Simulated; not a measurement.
Runs of the program on MgS (Niningerite). Symmetry: Fm-3m, No. 225, cubic system. Conventional cell: a = 5.203 Å, b = 5.203 Å, c = 5.203 Å, α = 90.00°, β = 90.00°, γ = 90.00°. S (site symmetry m-3m) has 6 Mg at 2.60 Å as nearest neighbours. Mg (site symmetry m-3m) has 6 S at 2.60 Å as nearest neighbours.

```tsv
task	level	potentials or basis	k mesh	cutoff (eV)	smearing	basis error allowed	gap on the mesh (eV)	pressure (GPa)	V0 of scaled cells (Å³/atom)	B0 (GPa)
single point	PBEsol	all-electron LAPW, scalar-relativistic	5 × 5 × 5	184	fermi-dirac 0.03 eV	0.001 eV/atom	(a)	-0.9	-	-
equation of state	r2SCAN	all-electron LAPW, scalar-relativistic	9 × 9 × 9	-	fermi-dirac 0.05 eV	0.001 eV/atom	-	-	(b)	80
elastic constants	PBEsol	all-electron LAPW, scalar-relativistic	7 × 7 × 7	196	fermi-dirac 0.05 eV	0.001 eV/atom	2.92	-0.9	-	-
equation of state	LDA	all-electron LAPW, scalar-relativistic	9 × 9 × 9	-	fermi-dirac 0.05 eV	0.001 eV/atom	-	-	16.87	83
phonons	PBEsol	all-electron LAPW, scalar-relativistic	9 × 9 × 9	196	fermi-dirac 0.05 eV	0.001 eV/atom	2.83	-	-	-
dielectric tensor	PBEsol	all-electron PAW datasets made for the crystal	9 × 9 × 9	220	fixed	-	2.83	-	-	-
```

Alike in all rows: no spin polarisation; cell as given.

Fill in the values left out.

(a) 3.11; (b) 17.60.

Caveats: an odd mesh through Γ misses points on the zone boundary, where band edges often lie (some runs).

The runs don't all hold the same shells in valence.

Cost: 6 timed runs behind this needed 1.5 to 23 s of wall time each (median 16 s), on one thread of AMD EPYC 9B45 (Zen 5) or Arm Neoverse V1. Among them: PBEsol single point (2 atoms), 1.5 s; LDA equation of state (2 atoms), 9 s; r2SCAN equation of state (2 atoms), 12 s; PBEsol elastic-constant run (2 atoms), 20 s; PBEsol phonon run, 21 s. Each time covers all that its run computed. The hosts were shared with other jobs. The program was a development build.
